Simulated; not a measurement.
TiNi:

```
Ni Ti
1.0
     2.98807    0.00000    0.00000
     0.00000    2.98807    0.00000
     0.00000    0.00000    2.98807
Ni Ti
1 1
Direct
  0.00000 0.00000 0.00000
  0.50000 0.50000 0.50000
```

The cell comes from a database or a generator and needn't be the stable form of this composition.

```yaml
Program: an electronic-structure code
Task: relaxation of cell and atoms
Functional: RPBE
Potentials_or_basis: all-electron LAPW, scalar-relativistic
Basis_error_allowed: 0.001 eV/atom
k_mesh: 7 × 7 × 7
Occupations: fermi-dirac, width 0.05 eV
Spin: collinear spin, ferromagnetic start
Starting_moments: "[1.0, 1.0] μB"
```

At the start: volume 13.34 Å³/atom.

Q: How do energy, volume and symmetry change on relaxing?

A: Over 4 steps the energy falls by 15.3 meV/atom and the volume is 13.99 Å³/atom (+4.9 %); space group Pm-3m (No. 221, to 0.05 Å); moment 0.00 μB per cell.

Step by step:
| step | energy change (eV) | largest force (eV/Å) | volume (Å³) |
| --- | --- | --- | --- |
| 1 | 0.0000 | 0.0000 | 26.68 |
| 2 | -0.0306 | 0.0000 | 27.92 |
| 3 | -0.0307 | 0.0000 | 27.98 |
| 4 | -0.0307 | 0.0000 | 27.98 |

Final structure:
```cif
data_structure
_symmetry_space_group_name_H-M 'P 1'
_symmetry_Int_Tables_number 1
_cell_length_a 3.0358
_cell_length_b 3.0358
_cell_length_c 3.0358
_cell_angle_alpha 90.000
_cell_angle_beta 90.000
_cell_angle_gamma 90.000
_cell_volume 27.98
loop_
_atom_site_label
_atom_site_type_symbol
_atom_site_fract_x
_atom_site_fract_y
_atom_site_fract_z
_atom_site_occupancy
Ni1 Ni 0.00000 0.00000 0.00000 1
Ti1 Ti 0.50000 0.50000 0.50000 1
```

Caveat: the k mesh is thin for a metal, which can move the energy by tens of meV per atom; the starting moments weren't kept.

The RPBE cell relaxation behind this (2 atoms in its input) took 28 s (wall time) on 2 threads of Arm Neoverse V1, with a peak memory of 0.38 GiB. The command was `dft run input.yaml --threads 2 --pin off --max-ram 6144MiB --backend cpu --events-out ev --progress --plain --runs-dir out`. The host was shared, so the time is rough. The program was a development build.
